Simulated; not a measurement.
From the elastic tensor of NbRu at 3 GPa (stress–strain coefficients) to moduli and sound speeds

The calculation used an electronic-structure code, DFT PBEsol, scalar-relativistic, plane waves, PAW. Cutoff 420 eV, 14×14×12 k-points (Γ-centred), Fermi-Dirac smearing of 0.15 eV. No spin polarisation.

Symmetry: P4/mmm, No. 123, tetragonal system. The conventional cell has a = 3.017 Å, b = 3.017 Å, c = 3.365 Å, α = 90.00°, β = 90.00°, γ = 90.00°. Nb (site symmetry 4/mmm) has 8 Ru at 2.72 Å and 4 Nb at 3.02 Å as nearest neighbours. Ru (site symmetry 4/mmm) has 8 Nb at 2.72 Å and 4 Ru at 3.02 Å as nearest neighbours.

In a metal, frequencies and elastic constants depend on the k mesh and the smearing, soft modes and shear constants most.

Relaxed-ion constants (GPa, on the Cartesian axes of the calculation):
C11 = 352.7, C12 = 212.2, C13 = 230.4, C22 = 352.7, C23 = 230.4, C33 = 341.4, C44 = 64.8, C55 = 64.8, C66 = 63.8 GPa; the others vanish.

Density 10.513 g/cm³; 2 atoms in 30.64 Å³.

The values that follow are for a polycrystal of randomly turned grains, by Hill's mean where one number stands.

With S = C⁻¹: B_V = (C11+C22+C33+2(C12+C13+C23))/9, G_V = (C11+C22+C33−C12−C13−C23+3(C44+C55+C66))/15, 1/B_R = S11+S22+S33+2(S12+S13+S23), 15/G_R = 4(S11+S22+S33−S12−S13−S23)+3(S44+S55+S66); Hill is their mean. Then v_l = √((B+4G/3)/ρ), v_t = √(G/ρ), v_m = [(2/v_t³+1/v_l³)/3]^(−1/3) and Θ = (ħ/k_B)·v_m·(6π²n/V)^(1/3) for n atoms in the volume V; E = 9BG/(3B+G), ν = (3B−2G)/(2(3B+G)) and A^U = 5G_V/G_R + B_V/B_R − 6.

```
Bulk modulus, Voigt / Reuss / Hill          : 265.9 / 265.8 / 265.9 GPa
Shear modulus, Voigt / Reuss / Hill         : 63.6 / 63.2 / 63.4 GPa
Young's modulus                             : 176 GPa
Poisson ratio                               : 0.390
Pugh ratio B/G                              : 4.19
Universal anisotropy index                  : 0.04
Longitudinal and transverse sound speeds    : 5773 and 2455 m/s
Debye temperature from the mean sound speed : 333 K
```

Cost: 1 run of about 2.9 core-minutes, on Arm Neoverse V2 (shared hosts).